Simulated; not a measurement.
# H4BrN: checks on the settings of a gradient run, part 2 of 2

More tests of how the quadrupolar parameters of H4BrN respond to changes of cell, atoms or settings. The cell is an entry of the Crystallography Open Database (COD). Its positions were relaxed in an earlier run. Planned: a check of xc with symmetry with kind with precision; a check of preconditioner with method with width.

DFT, PBE, plane-wave PAW, default files, scalar-relativistic, as far as a step names no other. Earlier steps stand in the parts before.

### 3 Trying other settings (scf.mixing.preconditioner = local_kerker, scf.occupations.method = methfessel_paxton, scf.occupations.width = 0.2)

Contents of input.yaml:

```yaml
crystal:
  lattice:
    - [5.826, 0.0, 0.0]
    - [0.0, 5.826, 0.0]
    - [0.0, 0.0, 4.136]
  atoms:
    - { symbol: H, position: [0.0, 0.1471923374, 0.1439508502] }
    - { symbol: H, position: [0.3528076626, 0.5, 0.1439508502] }
    - { symbol: H, position: [0.0, 0.8528076626, 0.1439508502] }
    - { symbol: H, position: [0.6471923374, 0.5, 0.1439508502] }
    - { symbol: H, position: [0.5, 0.3528076626, 0.8560491498] }
    - { symbol: H, position: [0.8528076626, 0.0, 0.8560491498] }
    - { symbol: H, position: [0.5, 0.6471923374, 0.8560491498] }
    - { symbol: H, position: [0.1471923374, 0.0, 0.8560491498] }
    - { symbol: Br, position: [0.0, 0.5, 0.4250843236] }
    - { symbol: Br, position: [0.5, 0.0, 0.5749156764] }
    - { symbol: "N", position: [0.0, 0.0, 0.0] }
    - { symbol: "N", position: [0.5, 0.5, 0.0] }
kpoints:
  mp_grid: { grid: [5, 5, 7] }
scf:
  occupations: { method: methfessel_paxton, width: 0.2 }
  mixing: { preconditioner: local_kerker }
hamiltonian:
  xc: pbe
  pseudopotentials: { kind: paw }
output:
  forces: true
  stress: true
  populations: true
  efg:
    quadrupole_moments_barn: { H: 0.00285783, Br: 0.2579, "N": 0.02044 }
    contact_densities: true
```

Command:

```bash
> dft run input.yaml --threads 1 --pin off --max-ram 2560MiB --backend cpu --events-out ev --progress --plain --runs-dir out
```

Log:

```text
Warning: RAYON_NUM_THREADS=1 ignored (pool sized by the plan → 1); use --threads N
Engine: dft, aarch64-unknown-linux-gnu
Pseudopotentials: kind: paw
Pseudopotential: H, paw, valence charge 1, recommended cutoff 420 eV (normal), H.paw
Pseudopotential: Br, paw, valence charge 7, recommended cutoff 420 eV (normal), Br.paw
Pseudopotential: N, paw, valence charge 5, recommended cutoff 420 eV (normal), N.paw
Functional definition: PBE
  parameter kappa = 0.804
  parameter beta = 0.06672455060314922
  exchange = pbe_x(kappa = kappa, mu = beta*pi^2/3)
  correlation = pbe_c(beta = beta)
Crystal: 12 atoms, lattice volume = 140.385 Å³
Basis set: ecut = 420 eV, 2729 PW (Γ), exchange–correlation on 80×80×60 points (8 copies of the dense FFT grid, shifted against one another)
Bands: 28, of which v1, the nominal top of the filled ones, is band 16 counted from 1 (15 counted from 0)
Symmetry: 16 space group operations
Space group: P4/nmm (ITA 129), of the structure as read, at distance tolerance 5.2e-5 Å
k-points: 24 of 175
Non-local potential: H, projectors of the file, l = 0: 2, l = 1: 1
Non-local potential: Br, projectors of the file, l = 0: 2, l = 1: 2, l = 2: 2
Non-local potential: N, projectors of the file, l = 0: 2, l = 1: 2, l = 2: 1
PAW form: soft (Blöchl's): semilocal exchange-correlation on the pseudo side does not see the compensation charge
PAW one-centre angular grid: H, 110 points (default); XC on 64 Gauss nodes
PAW one-centre angular grid: Br, 110 points (default); XC on 64 Gauss nodes
PAW one-centre angular grid: N, 110 points (default); XC on 64 Gauss nodes
Initial density: superposition of atomic densities (neutral atoms: chi_scale 0, normalization atom), corrected by the library's trained network
Initial wavefunctions: pseudopotential atomic-orbital guess
Functional: x = pbe(κ = 0.804, μ = 0.2195149727645171), c = pbe(β = 0.06672455060314922)
SCF iter   1: F=—  HF=-6467.835764 eV  |F-HF|=—  |Δ(HF+E_count)|=         —  Δρ=6.17e-4  dr2=3.43e-4  ethr=1.77e-3  ⟨swp⟩=6.7  Hψ=3708  notcnv=0
SCF iter   2: F=—  HF=-6467.832210 eV  |F-HF|=—  |Δ(HF+E_count)|=   3.55e-3  S|Δr|=    0.00e0  Δρ=3.43e-4  dr2=1.81e-4  ethr=1.07e-6  ⟨swp⟩=3.3  Hψ=1485  notcnv=0
SCF iter   3: F=—  HF=-6467.831249 eV  |F-HF|=—  |Δ(HF+E_count)|=   9.62e-4  S|Δr|=    0.00e0  Δρ=1.26e-4  dr2=2.17e-5  ethr=5.67e-7  ⟨swp⟩=2.0  Hψ=816  notcnv=0
SCF iter   4: F=—  HF=-6467.831302 eV  |F-HF|=—  |Δ(HF+E_count)|=   5.38e-5  S|Δr|=    0.00e0  Δρ=4.38e-5  dr2=1.90e-6  ethr=6.77e-8  ⟨swp⟩=2.3  Hψ=882  notcnv=0
SCF iter   5: F=—  HF=-6467.831302 eV  |F-HF|=—  |Δ(HF+E_count)|=   2.65e-7  S|Δr|=    0.00e0  Δρ=1.27e-5  dr2=1.76e-7  ethr=5.95e-9  ⟨swp⟩=2.4  Hψ=899  notcnv=0
SCF iter   6: F=-6467.831302 eV  HF=-6467.831302 eV  |F-HF|=2.78e-9  |Δ(HF+E_count)|=   1.81e-8  S|Δr|=    0.00e0  Δρ=3.24e-6  dr2=1.05e-8  ethr=3.13e-10  ⟨swp⟩=9.5  Hψ=3465  notcnv=0
SCF 1 converged in 6 iterations: F = -6467.831302 eV  dr2 = 1.05e-8
SCF converged after 6 iterations
Stability not checked: this state was not tested for a lower state beside it, because cold or Methfessel-Paxton smearing, or corrected tetrahedra, fill the levels in a way that the test cannot read (fill_not_monotonic; see scf.lower_state_search)
Free energy (F): -6467.831302 eV
Harris-Foulkes:  -6467.831302 eV  (|F-HF|=2.78e-9)
Internal energy: -6467.831302 eV  (E = F + TS)
E sigma→0 (E₀):  -6467.831302 eV
Fermi energy:    2.529071 eV
Step filling:    the computed levels leave a gap of 4.2683 eV = 21.3 smearing widths at the electron count; against every level under it full and every level over it empty, smearing changes F+E_penalty+E_count by +7.79e-50 meV and its σ→0 estimate by -4.39e-48 meV
--- Per-component energies (eV) ---
  E_band       = -205.947339
  E_kinetic    = 639.666314
  E_local      = -1355.388633  (includes V_loc(G=0)·N_el)
  E_nonlocal   = 245.569135
  E_hartree    = 391.410885
  E_xc         = -719.060950
  E_vxc        = -449.850024  (∫ρ·V_xc dr)
  E_paw        = -4753.888081  (= ΣΔE_a)
  E_vpaw       = -68.755995  (= ΣTr[D̂ρ^β])
  E_aug_tail   = -0.009309  (compensation charges beyond the density's cutoff)
  E_ewald      = -916.130664
  E_smearing   = 0.000000  (= −TS)
  E_closure    = 0.000000  (closes the sum)
  Σ components = -6467.831302   (vs F -6467.831302, Δ=0.00e0)
--- Forces (eV/Å), atoms counted from 1 ---
  atom   1  H      0.00000000    -0.01839462    -0.00440481
  atom   2  H      0.01839462     0.00000000    -0.00440481
  atom   3  H      0.00000000     0.01839462    -0.00440481
  atom   4  H     -0.01839462     0.00000000    -0.00440481
  atom   5  H      0.00000000     0.01839462     0.00440481
  atom   6  H      0.01839462     0.00000000     0.00440481
  atom   7  H      0.00000000    -0.01839462     0.00440481
  atom   8  H     -0.01839462     0.00000000     0.00440481
  atom   9  Br     0.00000000     0.00000000     0.00483774
  atom  10  Br     0.00000000     0.00000000    -0.00483774
  atom  11  N      0.00000000     0.00000000    -0.00000000
  atom  12  N      0.00000000     0.00000000    -0.00000000
  max |Σ_I F_I| component: 2.60e-17 eV/Å
--- Stress (GPa, compression-positive) ---
        0.319595       0.000000       0.000000
        0.000000       0.319595       0.000000
        0.000000       0.000000       0.965788
  P = ⅓ Tr σ = 0.5350 GPa (5.350 kbar)
--- PAW observables at the nuclei: V_zz in 10²¹ V/m², potentials from the cell's mean, atoms counted from 1 ---
  atom   1  H  V_zz =    +2.666652   η = 0.0031   by run symmetry: allowed   C_q = +0.1843 MHz
            electrostatic potential = -33.934160 V   contact ρ = 2.935151 e/Å³
  atom   2  H  V_zz =    +2.666652   η = 0.0031   by run symmetry: allowed   C_q = +0.1843 MHz
            electrostatic potential = -33.934160 V   contact ρ = 2.935151 e/Å³
  atom   3  H  V_zz =    +2.666652   η = 0.0031   by run symmetry: allowed   C_q = +0.1843 MHz
            electrostatic potential = -33.934160 V   contact ρ = 2.935151 e/Å³
  atom   4  H  V_zz =    +2.666652   η = 0.0031   by run symmetry: allowed   C_q = +0.1843 MHz
            electrostatic potential = -33.934160 V   contact ρ = 2.935151 e/Å³
  atom   5  H  V_zz =    +2.666652   η = 0.0031   by run symmetry: allowed   C_q = +0.1843 MHz
            electrostatic potential = -33.934160 V   contact ρ = 2.935151 e/Å³
  atom   6  H  V_zz =    +2.666652   η = 0.0031   by run symmetry: allowed   C_q = +0.1843 MHz
            electrostatic potential = -33.934160 V   contact ρ = 2.935151 e/Å³
  atom   7  H  V_zz =    +2.666652   η = 0.0031   by run symmetry: allowed   C_q = +0.1843 MHz
            electrostatic potential = -33.934160 V   contact ρ = 2.935151 e/Å³
  atom   8  H  V_zz =    +2.666652   η = 0.0031   by run symmetry: allowed   C_q = +0.1843 MHz
            electrostatic potential = -33.934160 V   contact ρ = 2.935151 e/Å³
  atom   9  Br V_zz =    -3.834124   η = 0.0000   by run symmetry: allowed   C_q = -23.9096 MHz
            electrostatic potential = -4903.561229 V   contact ρ = 293237.995789 e/Å³
  atom  10  Br V_zz =    -3.834124   η = 0.0000   by run symmetry: allowed   C_q = -23.9096 MHz
            electrostatic potential = -4903.561229 V   contact ρ = 293237.995789 e/Å³
  atom  11  N  V_zz =    -0.062497   η = 0.0000   by run symmetry: allowed   C_q = -0.0309 MHz
            electrostatic potential = -505.986360 V   contact ρ = 1411.167069 e/Å³
  atom  12  N  V_zz =    -0.062497   η = 0.0000   by run symmetry: allowed   C_q = -0.0309 MHz
            electrostatic potential = -505.986360 V   contact ρ = 1411.167069 e/Å³
--- Band table (eV; the first three rows and the last of 24) ---
  k-point 0: bands = ["-17.6287", "-17.5171", "-12.1427", "-12.0731", "-7.2968", "-7.2968", "-7.0031", "-7.0031", "-6.7867", "-6.7162", "-0.4814", "-0.4814", "0.2158", "0.2158", "0.3465", "0.3806", "4.6515", "6.0150", "7.3879", "7.5514", "7.9166", "8.9403", "8.9403", "9.5895", "10.3181", "10.3181", "10.9965", "10.9965"]
  k-point 1: bands = ["-17.6186", "-17.5109", "-12.1651", "-12.0343", "-7.2759", "-7.2759", "-6.9941", "-6.9941", "-6.8083", "-6.7685", "-0.5367", "-0.5367", "-0.0022", "0.1351", "0.2138", "0.2138", "5.0646", "6.2923", "7.7242", "7.9364", "8.3105", "8.8358", "8.8358", "9.6365", "10.2664", "10.2664", "10.8568", "10.8568"]
  k-point 2: bands = ["-17.5955", "-17.4967", "-12.1915", "-11.9710", "-7.2276", "-7.2276", "-6.9744", "-6.9744", "-6.8822", "-6.8526", "-0.6584", "-0.6584", "-0.6080", "-0.3754", "0.2045", "0.2045", "5.9953", "7.0392", "8.2415", "8.6612", "8.6612", "8.8426", "9.2031", "9.7128", "10.2298", "10.2298", "10.5630", "10.5630"]
  k-point 23: bands = ["-17.5296", "-17.5208", "-12.1031", "-12.0764", "-7.1960", "-7.1401", "-7.1375", "-7.0862", "-6.8825", "-6.8543", "-0.5604", "-0.5480", "-0.4408", "-0.4169", "0.0846", "0.1431", "6.5843", "6.7127", "7.0999", "7.4431", "8.3296", "8.4630", "8.4647", "8.6566", "10.4106", "10.5307", "10.6303", "10.8234"]
--- Löwdin populations: 12 sites ---
  site symbol       q [e]
     0      H      0.6820
     1      H      0.6820
     2      H      0.6820
     3      H      0.6820
     4      H      0.6820
     5      H      0.6820
     6      H      0.6820
     7      H      0.6820
     8     Br      7.6070
     9     Br      7.6070
    10      N      5.4997
    11      N      5.4997
  spilling = 0.010336 (of n_electrons = 32.000000)
```

It took 7.4 s on 1 thread of Arm Neoverse V1, shared host; peak memory 0.41 GiB.

At the end: gap on the mesh 4.27 eV, largest force 0.019 eV/Å, pressure 0.5 GPa.

Beside the values of step 1 (V_zz in 10²¹ V/m²):

```
site       atoms  V_zz, PBE relaxed  V_zz, new settings  η, PBE relaxed  η, new settings
   H  1, 2, 3, …               2.67                2.67            0.00             0.00
  Br       9, 10              -3.83               -3.83            0.00             0.00
   N      11, 12             -0.063              -0.062            0.00             0.00
```

The sizes of the gradients above 0.15 moved by less than 0.1 % at any site. The free energy stayed within 0.1 meV/atom. These settings are under the usual standard, though here the error is small.

### 4 Outcome

The summary covers parts 1 to 2.

```
                                                                                                                                 quantity                                                                value
                                                                                                                           state (step 1)  gap on the mesh 4.27 eV, largest force 0.019 eV/Å, pressure 0.5 GPa
                                                                                                         V_zz by site, step 1 (10²¹ V/m²)                                           H 2.67, Br -3.83, N -0.063
                                                                                                              largest C_Q in size, step 1                                                 23.9 MHz, ⁸¹Br at Br
step 2 (hamiltonian.xc = revpbe, crystal.symmetry = detect: false, scf.eigensolver.kind = davidson, basis.precision = f64) against step 1                                         2.4 % at Br (-3.83 to -3.93)
step 3 (scf.mixing.preconditioner = local_kerker, scf.occupations.method = methfessel_paxton, scf.occupations.width = 0.2) against step 1                         less than 0.1 % at any site; coarse settings
```

What this shows: The largest gradient sits at Br (4 H at 2.36 Å; also 8 N at 3.40–3.76 Å). The lattice is static: at room temperature ammonium may turn and average the couplings of its hydrogen.

The gaps are Kohn-Sham values of a semilocal functional, not quasiparticle or optical gaps. Such gaps usually fall short of the measured ones.
